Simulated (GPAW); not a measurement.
A calculation with GPAW 26.7.0 of TlBr (ASE script, structure typed inline):

run.py

```python
from ase import Atoms
from ase.dft.bandgap import bandgap
from ase.io import write
from ase.units import GPa
from gpaw import GPAW, PW

atoms = Atoms(['Tl', 'Br'],
              cell=[[3.98, 0.0, 0.0],
                    [0.0, 3.98, 0.0],
                    [0.0, 0.0, 3.98]],
              scaled_positions=[[0.0, 0.0, 0.0],
                                [0.5, 0.5, 0.5]],
              pbc=True)

calc = GPAW(mode=PW(600),
            xc='PBE',
            kpts={'size': (7, 7, 7), 'gamma': True},
            occupations={'name': 'fermi-dirac', 'width': 0.05},
            nbands=19,
            convergence={'density': 1e-05, 'energy': 1e-05},
            maxiter=150,
            txt='gpaw.txt')
atoms.calc = calc
energy = atoms.get_potential_energy()
forces = atoms.get_forces()
stress = atoms.get_stress()
calc.write('gs.gpw')
write('result.traj', atoms)
print(f'Energy: {energy:.6f} eV')
print('Forces (eV/A):')
print(forces.round(4))
print('Stress (GPa):', (stress / GPa).round(3))
print('Fermi level:', round(calc.get_fermi_level(), 4), 'eV')
print(f'Gap: {bandgap(calc)[0]:.4f} eV, direct: {bandgap(calc, direct=True)[0]:.4f} eV')
```

Potentials or basis: GPAW PAW data sets (gpaw-data 1.2.1), pw.

Run with:

```bash
$ OMP_NUM_THREADS=1 python run.py
```

Problem. Write the same calculation in another form: native input, Cartesian positions.

Solution. As run:

The input run.py:

```python
from ase.io import read
from gpaw import PW
from gpaw.dft import DFT

atoms = read('TlBr.xyz')

dft = DFT(atoms,
          mode=PW(600),
          xc='PBE',
          kpts={'size': (7, 7, 7), 'gamma': True},
          occupations={'name': 'fermi-dirac', 'width': 0.05},
          nbands=19,
          convergence={'density': 1e-05, 'energy': 1e-05},
          maxiter=150,
          txt='gpaw.txt')
print(f'Energy: {dft.calculate_energy():.6f} eV')
print('Forces (eV/A):')
print(dft.calculate_forces().round(4))
print('Stress (eV/A^3):', dft.calculate_stress().round(6))
dft.write_gpw_file('gs.gpw')
```

The input TlBr.xyz:

```xyz
2
Lattice="3.9800000000 0.0000000000 0.0000000000 0.0000000000 3.9800000000 0.0000000000 0.0000000000 0.0000000000 3.9800000000" Properties=species:S:1:pos:R:3 pbc="T T T"
Tl     0.0000000000      0.0000000000      0.0000000000
Br     1.9900000000      1.9900000000      1.9900000000
```

Potentials or basis: GPAW PAW data sets (gpaw-data 1.2.1), pw.

Run with:

```bash
$ OMP_NUM_THREADS=1 python run.py
```

Both were run:

|  | ASE script, structure typed inline | native input, Cartesian positions |
| --- | --- | --- |
| Pressure | 1.1 GPa | 1.1 GPa |
| Band gap on the k mesh | 2.26 eV, direct | 2.26 eV, direct |

Keys that steer only the numerical path or the files written may differ.

Caveat: spin-orbit coupling is left out, which as a rule narrows the gap of such compounds by several tenths of an eV; an odd mesh through Γ misses points on the zone boundary, where band edges often lie.

Time and hardware: two timed runs behind this (PBE single point; inputs of 2 atoms) needed 14 s of wall time each, on one thread of Arm Neoverse V1. The hosts were shared with other jobs, which can slow a run.
